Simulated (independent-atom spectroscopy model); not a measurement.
Simulated ion backscattering from a thin film (Rutherford cross sections with L'Ecuyer screening, mean atomic weights, no energy loss or resonances); ideal resolution, and atoms about as light as the ion give no peak. Conditions: 2.3 MeV ⁴He ions, scattering angle 165°.

**Question.** Which composition gives this spectrum?

| energy (keV) | relative intensity |
| --- | --- |
| 1404 | 43.5 |
| 1619 | 38.0 |
| 1999 | 100.0 |

In this model the signal per atom, relative to the largest, is 0.109 for the peak at 1404, 0.190 for the peak at 1619, 1.00 for the peak at 1999.

A. Sc₂CdS₄
B. Sc₂Cd₃S₂
C. Sc₂CdS₆
D. Sc₂CdS₂

**Answer.** A. Assignments: 1404 S, 1619 Sc, 1999 Cd. Intensity over signal per atom gives S 43.5/0.109 ≈ 400, Sc 38.0/0.190 ≈ 200, Cd 100.0/1.00 ≈ 100, in the ratio 4 : 2 : 1.
